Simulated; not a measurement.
Runs of the program on YSb. Symmetry: Fm-3m, No. 225, cubic system. The conventional cell has a = 6.190 Å, b = 6.190 Å, c = 6.190 Å, α = 90.00°, β = 90.00°, γ = 90.00°. Sb (site symmetry m-3m) has 6 Y at 3.09 to 3.10 Å as nearest neighbours. Y (site symmetry m-3m) is surrounded by 6 Sb at 3.09 to 3.10 Å.

| task | level | potentials or basis | spin | cell | cutoff (eV) | smearing | gap on the mesh (eV) | pressure (GPa) | V0 of scaled cells (Å³/atom) | B0 (GPa) |
| --- | --- | --- | --- | --- | --- | --- | --- | --- | --- | --- |
| electric field gradients | LDA | JTH PAW LDA | off | as given | 1950 | gaussian 0.025 eV | none | -3.9 | - | - |
| density of states | SVWN5 | built-in PAW | collinear, program default start | as given | 420 | gaussian 0.05 eV | none | -3.9 | - | - |
| equation of state | revPBE | built-in PAW | SOC, no magnetisation | volume scaled by 1.08 | 420 | tetrahedron | - | - | 30.45 | (a) |
| equation of state | PBE | PseudoDojo standard | SOC, no magnetisation | as given | 1088 | tetrahedron | - | - | 29.85 | 60 |

Alike in all rows: k mesh 8 × 8 × 8.

Q: Fill in the values left out.

A: (a) 57.

Caveats: the PAW data sets come from PBE, with cores solved anew for the run's functional, which leaves a small shift of forces and pressure (some runs); the potentials were made for another functional, which shifts forces and pressure (some runs).

A k mesh can miss the band edges, and rows without SOC leave out spin-orbit coupling on Sb, Y.

A gap of «none» marks a metal or a gap under the smearing width.

Timing: 4 timed runs behind this (inputs of 2 atoms) needed 3.6 s to 2.8 min of wall time each, on one thread of Arm Neoverse V2. For example: revPBE equation of state with spin-orbit coupling, 58 s; PBE equation of state with spin-orbit coupling, 2.8 min. This isn't a like-for-like benchmark. The hosts were shared, so the times are rough. The program was a development build.
